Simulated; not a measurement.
**AgNO3: the band gap up the ladder of functionals**

An exercise on one series of results from a longer session: the logs are not shown, and one member is left open.

The runs shown are made with an electronic-structure code. PAW datasets, plane waves. Computed at 0 K without zero-point motion; spin polarisation is off.

## The cell

The cell was relaxed beforehand with r2SCAN+rVV10.

Space group R3m (No. 160), trigonal; conventional cell a = 5.058 Å, c = 7.962 Å, 11.76 Å³ an atom. Near Ag stand 9 O at 2.61–2.62 Å and 3 N at 3.00 Å; near N stand 3 O at 1.25 Å; near O stand 1 N at 1.25 Å.

Structure file:

Space group R3m:H (No. 160). a = 5.058 Å, b = 5.058 Å, c = 7.962 Å, α = 90.00°, β = 90.00°, γ = 120.00°
```
atom  site  symmetry       x       y       z
  Ag    3a        3m  0.3333  0.6667  0.6741
   N    3a        3m  0.3333  0.6667  0.0913
   O    9b        .m  0.4765  0.5235  0.0888
```

The first run:

Contents of input.yaml:

```yaml
crystal:
  lattice:
    - [2.5291444874, 1.4602022506, 2.6541125403]
    - [-2.5291444874, 1.4602022506, 2.6541125403]
    - [0.0, -2.9204045013, 2.6541125403]
  atoms:
    - { symbol: Ag, position: [0.0074213191, 0.0074213191, 0.0074213191] }
    - { symbol: "N", position: [0.4246704701, 0.4246704701, 0.4246704701] }
    - { symbol: O, position: [0.5653505774, 0.135807056, 0.5653505774] }
    - { symbol: O, position: [0.5653505774, 0.5653505774, 0.135807056] }
    - { symbol: O, position: [0.135807056, 0.5653505774, 0.5653505774] }
kpoints:
  mp_grid: { grid: [6, 6, 6] }
  band_path:
    path:
      - [[0.0, 0.0, 0.0], [0.5, 0.5, 0.5], [0.6315449783052, 0.3684550216948, 0.5]]
      - [[0.5, -0.3684550216948, 0.3684550216948], [0.5, 3.110130166434e-17, -4.238194796365e-18], [0.0, 0.0, 0.0], [0.4342275108474, -0.4342275108474, 2.179754649126e-17]]
      - [[0.5657724891526, 1.530510296742e-17, 0.4342275108474], [0.5, 1.530510296742e-17, 0.5], [0.0, 0.0, 0.0]]
    npoints: 10
hamiltonian:
  xc: pbe
scf:
  occupations: { method: fermi_dirac, width: 0.02 }
  n_extra_bands: 5
output:
  forces: true
  stress: true
  eigenvalues: true
```

The run is started by

```
$ dft run input.yaml --threads 2 --pin off --max-ram 29491MiB --backend cpu --events-out ev --progress --plain --runs-dir out
```

Steps of the session up to this table: PBE band path; r2SCAN at the same geometry; HSE06; PBE+SOC at the same geometry; PBE0; LDA; DDH-PBE0 at the same geometry; r2SCANh at the same geometry.

One of the session's tables, all rows but one given; the rest of the session is left out.

| level | gap (eV) |
| --- | --- |
| PBE | 1.55 |
| r2SCAN | 1.99 |
| HSE06 | 3.39 |
| PBE+SOC | 1.52 |
| PBE0 | 4.15 |
| LDA | ? |
| DDH-PBE0 | 4.39 |
| r2SCANh | 2.97 |

**Question.** Estimate the row for LDA.

**Answer.** gap (eV): 1.37. In the column «gap (eV)» it is the lowest.

Meshes: PBE 6×6×6, r2SCAN 6×6×6, HSE06 4×4×4, PBE+SOC 6×6×6, PBE0 4×4×4, LDA 6×6×6, DDH-PBE0 4×4×4, r2SCANh 4×4×4

The gap runs from 1.37 eV (LDA) to 4.39 eV (DDH-PBE0). Against HSE06, PBE is short by 1.84 eV, at 46 % of it, and r2SCAN 59 %. PBE0 lies 0.76 eV above HSE06, which differs from it by screening the long-range exchange.

Caveats from the session: Warnings in the runs' records: stress exchange threshold loose, stress scf threshold loose.

Wall times with 5 atoms in the input, where recorded: LDA single point, 3.4 s; PBE band structure, 5.6 s; r2SCAN single point, 6.7 s. They ran on 2 threads (processor not recorded). This isn't a like-for-like benchmark. The program was a development build.
